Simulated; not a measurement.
**Structure search: one TiRu candidate**

Theory: DFT PBE, scalar-relativistic, plane waves, PAW. Cutoff 420 eV, Gaussian smearing, Γ-centred meshes. Cell and atoms relax first on a coarse mesh and then on a finer one. In between, the cell is made exact in the group found at 0.06 Å. In metals the finer mesh still leaves noise of several meV/atom or more. The steps can't lower the symmetry of their start. No spin polarisation in the relaxation; trial moments died out in a coarse test.

Recipe of this trial structure of TiRu: species swapped into a database cell of WN (Fm-3m, No. 225), with Ti on the W sites and Ru on the N sites. Its size is a rough estimate.

```xyz
2
Lattice="0.0000 2.2364 2.2364 2.2364 0.0000 2.2364 2.2364 2.2364 0.0000" Properties=species:S:1:pos:R:3 pbc="T T T"
Ti    0.0000    0.0000    0.0000
Ru    2.2364    2.2364    2.2364
```

Formation energies are uncorrected and refer to the elements' standard structures at the same level.

Q: Which structure results?

A: The symmetry stays Fm-3m (No. 225). The end has the rock salt type. The volume per atom grows by 45.3 %, from 11.2 to 16.3 Å³. The shortest distance goes from 2.24 Å (Ti–Ru) to 2.53 Å (Ti–Ru). The energy falls by about 1.5 eV/atom (the start's value is from the coarse mesh). Conventional cell: a = 5.067 Å. Around Ti lie 6 Ru at 2.53 Å; Ru is surrounded by 6 Ti at 2.53 Å.

```
Ti Ru
1.0
     0.00000    2.53332    2.53332
     2.53332    0.00000    2.53332
     2.53332    2.53332    0.00000
Ti Ru
1 1
Cartesian
  0.0000 0.0000 0.0000
  2.5333 2.5333 2.5333
```

Q: How does it come out in energy, and is it a metal?

A: The formation energy is +0.14 eV/atom. The gap on the 18×18×18 mesh of the 2-atom cell is 0 eV (a metal).

A positive value: parting into the elements would lower its energy.

The last run used Gaussian smearing of 0.10 eV. A structure relaxed within its symmetry needn't be a true minimum. Another cell of TiRu relaxed alike, in Pm-3m (a cell as deposited in COD), lies 0.89 eV/atom lower, so this cell isn't the stable form at this level.

Wall-clock times with 2 atoms in the input, where recorded: PBE single point (2 runs), 1.5 to 5.3 s each; PBE cell relaxation (3 runs), 13 to 52 s each. They ran on one thread of AMD EPYC (Zen 3). Launch command: `dft run input.yaml --threads 1 --pin off --max-ram 2560MiB --backend cpu --events-out ev --progress --plain --runs-dir out`. This isn't a like-for-like benchmark. The hosts were shared with other jobs. The program was a development build.
